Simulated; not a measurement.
Input and command of a calculation (plane waves; scalar-relativistic PAW potentials unless the input names others):

```yaml
crystal:
  lattice:
    - [-3.1885, 3.1885, 2.809]
    - [3.1885, -3.1885, 2.809]
    - [3.1885, 3.1885, -2.809]
  atoms:
    - { symbol: Sc, position: [0.6779369049, 0.1779369049, 0.8558738099] }
    - { symbol: Sc, position: [0.1779369049, 0.3220630951, 0.5] }
    - { symbol: Sc, position: [0.3220630951, 0.8220630951, 0.1441261901] }
    - { symbol: Sc, position: [0.8220630951, 0.6779369049, 0.5] }
    - { symbol: Co, position: [0.25, 0.25, 0.0] }
    - { symbol: Co, position: [0.75, 0.75, 0.0] }
basis:
  ecutwfc: 420
kpoints:
  mp_grid: { grid: [8, 8, 8] }
hamiltonian:
  xc: pbe
scf:
  occupations: { method: fixed }
  max_iter: 80
output:
  forces: true
  eigenvalues: true
  stress: true
```

```bash
dft run input.yaml --threads 1 --pin off --max-ram 2560MiB --backend cpu --events-out ev --progress --plain --runs-dir out
```

Abridged log:
```
Basis set: ecut = 420 eV, 2225 PW (Γ), exchange–correlation on 72×72×72 points (8 copies of the dense FFT grid, shifted against one another)
Bands: 47, of which v1, the nominal top of the filled ones, is band 39 counted from 1 (38 counted from 0)
Symmetry: 16 space group operations
k-points: 59 of 512
SCF iter   1: F=—  HF=-18796.948879 eV  |F-HF|=—  |Δ(HF+E_count)|=         —  Δρ=7.63e-3  dr2=6.88e-2  ethr=1.77e-3  ⟨swp⟩=4.6  Hψ=8811  notcnv=0  defer=269
SCF iter   2: F=—  HF=-18796.982779 eV  |F-HF|=—  |Δ(HF+E_count)|=   3.39e-2  Δρ=2.90e-2  dr2=7.84e-1  ethr=8.82e-5  ⟨swp⟩=2.5  Hψ=4304  notcnv=0  defer=332
SCF iter   3: F=—  HF=-18796.947573 eV  |F-HF|=—  |Δ(HF+E_count)|=   3.52e-2  Δρ=2.44e-3  dr2=9.57e-3  ethr=8.82e-5  ⟨swp⟩=2.1  Hψ=3622  notcnv=0  defer=313
SCF iter   4: F=—  HF=-18796.947059 eV  |F-HF|=—  |Δ(HF+E_count)|=   5.14e-4  Δρ=5.51e-4  dr2=2.91e-4  ethr=1.23e-5  ⟨swp⟩=2.0  Hψ=3187  notcnv=0  defer=348
SCF iter   5: F=—  HF=-18796.947080 eV  |F-HF|=—  |Δ(HF+E_count)|=   2.11e-5  Δρ=3.82e-4  dr2=1.55e-4  ethr=3.73e-7  ⟨swp⟩=2.0  Hψ=3408  notcnv=0  defer=159
SCF iter   6: F=—  HF=-18796.947082 eV  |F-HF|=—  |Δ(HF+E_count)|=   2.71e-6  Δρ=3.83e-4  dr2=1.32e-4  ethr=1.99e-7  ⟨swp⟩=2.0  Hψ=3361  notcnv=0  defer=127
SCF iter   7: F=—  HF=-18796.947078 eV  |F-HF|=—  |Δ(HF+E_count)|=   4.26e-6  Δρ=1.92e-4  dr2=3.26e-5  ethr=1.70e-7  ⟨swp⟩=1.0  Hψ=2647  notcnv=0  defer=126
SCF iter   8: F=—  HF=-18796.947085 eV  |F-HF|=—  |Δ(HF+E_count)|=   7.33e-6  Δρ=1.53e-5  dr2=2.10e-7  ethr=4.17e-8  ⟨swp⟩=1.5  Hψ=2810  notcnv=0  defer=126
SCF iter   9: F=-18796.947085 eV  HF=-18796.947085 eV  |F-HF|=5.97e-9  |Δ(HF+E_count)|=  5.71e-10  Δρ=2.48e-6  dr2=9.96e-9  ethr=1.28e-10  ⟨swp⟩=10.2  Hψ=10541  notcnv=0
SCF 1 converged in 9 iterations: F = -18796.947085 eV  dr2 = 9.96e-9
SCF converged after 9 iterations
Free energy (F): -18796.947085 eV
Harris-Foulkes:  -18796.947085 eV  (|F-HF|=5.97e-9)
Internal energy: -18796.947085 eV  (E = F + TS)
E sigma→0 (E₀):  -18796.947085 eV
Fermi energy:    12.059838 eV
--- Forces (eV/Å), atoms counted from 1 ---
  atom   1  Sc    -0.03432644    -0.03432644     0.00000000
  atom   2  Sc     0.03432644    -0.03432644     0.00000000
  atom   3  Sc     0.03432644     0.03432644     0.00000000
  atom   4  Sc    -0.03432644     0.03432644     0.00000000
  atom   5  Co     0.00000000     0.00000000     0.00000000
  atom   6  Co     0.00000000     0.00000000     0.00000000
--- Stress (GPa, compression-positive) ---
       -2.370666       0.000000       0.000000
        0.000000      -2.370666       0.000000
        0.000000       0.000000      -0.611050
  P = ⅓ Tr σ = -1.7841 GPa (-17.841 kbar)
```

Task: What should be changed?

Result: The fault is fixed occupations on a metal: they fill the same number of bands at every k-point, while the true filling differs from point to point (scf.occupations: {"method": "gaussian", "width": 0.1} → {"method": "fixed"}, the first being the value of the sound run). Setting it back cures it. The log, from which this was withheld above, says: «WARN: a fill by count may have filled part of one level: at k-index 28 the highest filled band, 11.772230 eV, and the lowest empty band, 11.772230 eV, stand 1.776e-15 eV apart, within the solve's uncertainty, 3.162e-4 eV. If they are one level, whatever splits it, however little, can move the result. A smearing (`scf.occupations.method` with a `width`) well over the split that the run's distortions make …» The run converged all the same, with an energy at zero smearing 17.69 meV/atom above the reference's, pressure -1.78 GPa, largest force 0.049 eV/Å, no gap on the mesh, so convergence alone doesn't show that an input is right. A reference run on usual settings, whose relaxation ended at this geometry, converged, and the end of its own relaxation has pressure -1.85 GPa, largest force 0.001 eV/Å, no gap on the mesh (its cell was held, or driven to that pressure on purpose).

Time: 19 s on 1 thread of Intel(R) Xeon(R) Platinum 8488C (Sapphire Rapids), with other jobs on the host, peak memory 0.58 GiB.